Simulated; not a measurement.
# KS: a trial structure relaxed, part 2 of 2

Where does KS go from the start given, structure listed in a database for this formula (P-62m, No. 189)?

DFT PBE, scalar-relativistic, plane waves, PAW. Earlier steps stand in the parts before.

## Step 4: Changing settings: xc_grid 1, pseudopotentials.kind paw, pseudopotentials.source jth, n_extra_bands 4, ecutwfc left out

input.yaml

```yaml
crystal:
  lattice:
    - [8.5818284674, 0.0, 0.0]
    - [-4.2909142337, 7.4320814637, 0.0]
    - [0.0, 0.0, 5.9166256811]
  atoms:
    - { symbol: K, position: [0.0, 0.642522234, 0.5] }
    - { symbol: K, position: [0.357477766, 0.357477766, 0.5] }
    - { symbol: K, position: [0.642522234, 0.0, 0.5] }
    - { symbol: K, position: [0.0, 0.3074818469, 0.0] }
    - { symbol: K, position: [0.6925181531, 0.6925181531, 0.0] }
    - { symbol: K, position: [0.3074818469, 0.0, 0.0] }
    - { symbol: S, position: [0.6666666667, 0.3333333333, 0.1818986744] }
    - { symbol: S, position: [0.6666666667, 0.3333333333, 0.8181013256] }
    - { symbol: S, position: [0.3333333333, 0.6666666667, 0.8181013256] }
    - { symbol: S, position: [0.3333333333, 0.6666666667, 0.1818986744] }
    - { symbol: S, position: [0.0, 0.0, 0.6806826133] }
    - { symbol: S, position: [0.0, 0.0, 0.3193173867] }
basis:
  xc_grid: 1
kpoints:
  mp_grid: { grid: [6, 6, 6] }
hamiltonian:
  xc: pbe
  pseudopotentials: { kind: paw, source: jth }
scf:
  occupations: { method: gaussian, width: 0.02 }
  n_extra_bands: 4
output:
  forces: true
  eigenvalues: true
  stress: true
```

Launch:

```bash
$ dft run input.yaml --threads 1 --pin off --max-ram 2560MiB --backend cpu --events-out ev --progress --plain --runs-dir out
```

Standard output, shortened:

```text
Warning: <dir> the checks of this K dataset prove no rule for summing its radial tables, as where they were carried onto another mesh than they were made on, and Gregory's rule is taken, under which a leading mesh point left out moves its sums only by what lay on the interval it spanned. [...]
Warning: <dir> the checks of this S dataset prove no rule for summing its radial tables, as where they were carried onto another mesh than they were made on, and Gregory's rule is taken, under which a leading mesh point left out moves its sums only by what lay on the interval it spanned. [...]
Warning: basis.ecutrho_ratio 4 (ecutrho = 3120 eV, dense FFT grid 80×80×54): the grid does not resolve the core-correction charge of S (measure 0.11 e/Å^2.5); warned from 0.08. The energy and each atom's force then go with where the atoms sit on the grid: on a 12-atom cubic HfO2 cell [...]
Warning: RAYON_NUM_THREADS=1 ignored (pool sized by the plan → 1); use --threads N
scf.n_extra_bands = 4 over 45 filled bands (N_el = 90.0): the run solves 49 bands
[...]
Pseudopotentials: kind: paw
Pseudopotential: K, paw, valence charge 9, recommended cutoff 690 eV (normal), K.paw
Pseudopotential: S, paw, valence charge 6, recommended cutoff 780 eV (normal), S.paw
Functional definition: PBE
[...]
Crystal: 12 atoms, lattice volume = 377.367 Å³
Basis set: ecut = 780 eV, 18729 PW (Γ)
Bands: 49, of which v1, the nominal top of the filled ones, is band 45 counted from 1 (44 counted from 0)
Symmetry: 12 space group operations
Space group: P-62m (ITA 189), of the structure as read, at distance tolerance 7.2e-5 Å
k-points: 28 of 216 (time reversal used)
[...]
SCF iter   1: F=—  HF=-14652.461730 eV  |F-HF|=—  |Δ(HF+E_count)|=         —  Δρ=4.96e-2  dr2=1.24e1  ethr=3.10e-3  ⟨swp⟩=10.9  Hψ=9304  notcnv=0
[...]
SCF iter   9: F=-14648.430640 eV  HF=-14648.430640 eV  |F-HF|=7.35e-8  |Δ(HF+E_count)|=   1.19e-6  Δρ=3.25e-6  dr2=5.36e-8  ethr=1.11e-10  ⟨swp⟩=12.0  Hψ=10263  notcnv=0
[...]
SCF converged after 9 iterations
Free energy (F): -14648.430640 eV
[...]
E sigma→0 (E₀):  -14648.430640 eV
Fermi energy:    4.136893 eV
[...]
--- Forces (eV/Å), atoms counted from 1 ---
  atom   1  K      0.00090522    -0.00156789     0.00000000
  atom   2  K      0.00090522     0.00156789     0.00000000
  atom   3  K     -0.00181044     0.00000000     0.00000000
  atom   4  K      0.00222370    -0.00385156     0.00000000
  atom   5  K      0.00222370     0.00385156     0.00000000
  atom   6  K     -0.00444740     0.00000000     0.00000000
  atom   7  S      0.00000000    -0.00000000    -0.02631172
  atom   8  S      0.00000000    -0.00000000     0.02631172
[...]
--- Stress (GPa, compression-positive) ---
        0.097541      -0.000000       0.000000
        0.000000       0.097541       0.000000
        0.000000       0.000000      -0.009754
  P = ⅓ Tr σ = 0.0618 GPa (0.618 kbar)
--- Band table (eV; the first three rows and the last of 28) ---
[...]
```

It took 1.8 min on 1 thread of Arm Neoverse V2, shared host; peak memory 1.2 GiB.

```tsv
run	ending	energy change	pressure (GPa)	gap (eV)	force (eV/Å)	cycles	time
step 3	converged	-	0.0	1.44	0.00	-	3.2 min
variant	converged	not comparable	0.1	1.44	0.03	9	1.8 min
```

After a change of potentials the difference of the totals has no physical meaning; the largest force goes from 0.00 to 0.03 eV/Å. The numerical grids and cutoff changed too.

## Step 5: Results

What follows sums up all 2 parts. Changes of volume or cell count from the first structure of part 1.

Formation energies count from the elements, computed with the same settings in runs not shown here.

```
                          quantity                                                                       value
                              cell  a = 8.582 Å, b = 8.582 Å, c = 5.917 Å, α = 90.00°, β = 90.00°, γ = 120.00°
                       space group                                                             P-62m (No. 189)
                            volume                                                               31.45 Å³/atom
                   gap on the mesh                                                                     1.44 eV
formation energy from the elements                                                              -0.950 eV/atom
```

What this shows: The space group stayed P-62m, and from the first guess the volume went from 30.57 to 31.45 Å³/atom. With -0.95 eV/atom it lies under the elements, which doesn't yet make it stable against other compounds of them.

The gaps are Kohn-Sham values of a semilocal functional, not quasiparticle or optical gaps. Such gaps usually fall short of the measured ones.
